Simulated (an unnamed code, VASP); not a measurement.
**HgS: VASP and the unnamed code over several settings**

```xyz
2
Lattice="0.0000 2.7530 2.7530 2.7530 0.0000 2.7530 2.7530 2.7530 0.0000" Properties=species:S:1:pos:R:3 pbc="T T T"
Hg    0.0000    0.0000    0.0000
S     2.7530    2.7530    2.7530
```

Change from the starting cell: volume scaled by 0.96.

Single points on this cell with VASP 6.6.1 and the unnamed code. Each row is one pair of runs. Alike in all rows: spin: off; k mesh: 8 × 8 × 8; smearing: fermi-dirac, width 0.05 eV; VASP's potentials, cutoff: VASP PAW PBE potentials, release 64 (Hg, S), 520 eV.

| level | unnamed code's potentials, cutoff | gap on the k mesh at the Fermi level (eV), VASP | gap on the k mesh at the Fermi level (eV), the unnamed code | pressure (GPa), VASP | pressure (GPa), the unnamed code |
| --- | --- | --- | --- | --- | --- |
| PBE | JTH PAW, 870 eV | none | none | 2.7 | 2.5 |
| PBE | unnamed-code PAW, 420 eV | none | none | 2.7 | 2.3 |
| PBE | PseudoDojo standard (PBE files), 898 eV | none | none | 2.7 | 2.2 |
| PBEsol | unnamed-code PAW, 420 eV | none | none | -1.9 | -2.3 |

Pressure (GPa): the two programs differ by at most 0.51.

A gap of «none» marks a metal or a gap that the smearing closes.

Caveats: the PAW data sets were made with another functional, which shifts forces and pressure a little (VASP); the PAW data sets come from PBE, with cores solved anew for the run's functional, which leaves a small shift of forces and pressure (unnamed code).

Wall times: PBE single point in the unnamed code (3 runs), 1.1 to 1.6 s each on 1 to 2 threads; PBEsol single point in the unnamed code, 1.4 s on one thread. They ran on various Arm Neoverse and Intel Xeon processors. The hosts were shared, and the unnamed code was a development build.
